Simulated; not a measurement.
# CsI: equation of state with LDA

The system is CsI.

```
Cs I
1.0
     4.56670    0.00000    0.00000
     0.00000    4.56670    0.00000
     0.00000    0.00000    4.56670
Cs I
1 1
Direct
  0.00000 0.00000 0.00000
  0.50000 0.50000 0.50000
```

```yaml
Program: an electronic-structure code
Task: equation of state
Functional: LDA
Potentials_or_basis: built-in PAW
Cutoff: 420 eV
Density_cutoff: 1680 eV
k_mesh: 5 × 5 × 5
Occupations: fermi-dirac, width 0.1 eV
Spin: spin-orbit coupling, no magnetisation
```

```json
{"Equilibrium volume": "42.66 Å³/atom (rough: see the caveat)", "Bulk modulus": "16.8 GPa (rough)"}
```

Energy against volume, from the lowest point:
```tsv
volume (Å³/atom)	energy (meV/atom)
44.762	0.00
45.714	5.03
46.666	11.48
47.619	19.19
48.571	27.98
49.523	37.69
50.476	48.22
```

All runs of the series together: 54 s on 2 threads of Intel(R) Xeon(R) Processor @ 2.50GHz (Skylake/Cascade Lake) (shared host).

Caveat: the minimum lies near or beyond the end of the volumes run.
